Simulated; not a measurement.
# EuS under changes of volume

One of the cells (26.424 Å³/atom); the others are scaled copies at fixed shape and fractional positions:

```
Eu S
1.0
     0.00000    2.97850    2.97850
     2.97850    0.00000    2.97850
     2.97850    2.97850    0.00000
Eu S
1 1
Cartesian
  0.0000 0.0000 0.0000
  2.9785 2.9785 2.9785
```

| Property | Result |
| --- | --- |
| Program | unnamed code |
| Functional | LDA |
| Potentials or basis | built-in PAW |
| Cutoff | 420 eV (not typed: the program's choice for these potentials) |
| k mesh | 8 × 8 × 8 |
| Occupations | fermi-dirac, width 0.05 eV |
| Spin | collinear spin, ferromagnetic start |
| Starting moments | [7.0, 0.0] μB |

```csv
volume (Å³/atom),energy over the lowest point (meV/atom),pressure (GPa),moment (μB per cell)
24.838,0.00,-5.2,6.93
25.367,18.26,-6.0,6.95
25.895,39.20,-6.8,6.96
26.424,62.52,-7.4,6.96
26.952,87.93,-8.0,6.97
27.481,?,?,?
28.009,143.96,-9.0,6.98
```

**Question.** What does the run at 27.481 Å³/atom give?

**Answer.** Energy over the lowest point 115.17 meV/atom; pressure -8.5 GPa; moment 6.97 μB per cell.

Worked out: A Birch-Murnaghan fit of order 3 (a polynomial in V^(-2/3)) to the other rows has no minimum within the range. It gives 115.17 meV/atom at 27.481 Å³/atom, against the run's 115.17, and -dE/dV = -8.5 GPa, against -8.5. A parabola through the other rows of the moment, of slope 0.00712 μB per Å³/atom there, gives 6.98 μB, against the run's 6.97.

Energies are extrapolated to zero smearing.

Caveats: a cell with one magnetic atom can't hold antiferromagnetic order, which such compounds often take; without U or exact exchange the f levels are misplaced, which can close gaps and shift moments and volumes; the PAW data sets come from PBE, with cores solved anew for the run's functional, which leaves a small shift of forces and pressure.

Run times: 7 timed runs behind this (LDA single point; inputs of 2 atoms) took 3.4 to 4.5 s of wall time each (median 3.5 s), on one thread of Intel Xeon at 2.3 GHz. Launch command: `dft run input.yaml --threads 1 --pin off --max-ram 3584MiB --backend cpu --events-out ev --progress --plain --runs-dir out`. The hosts were shared, and the program was a development build.
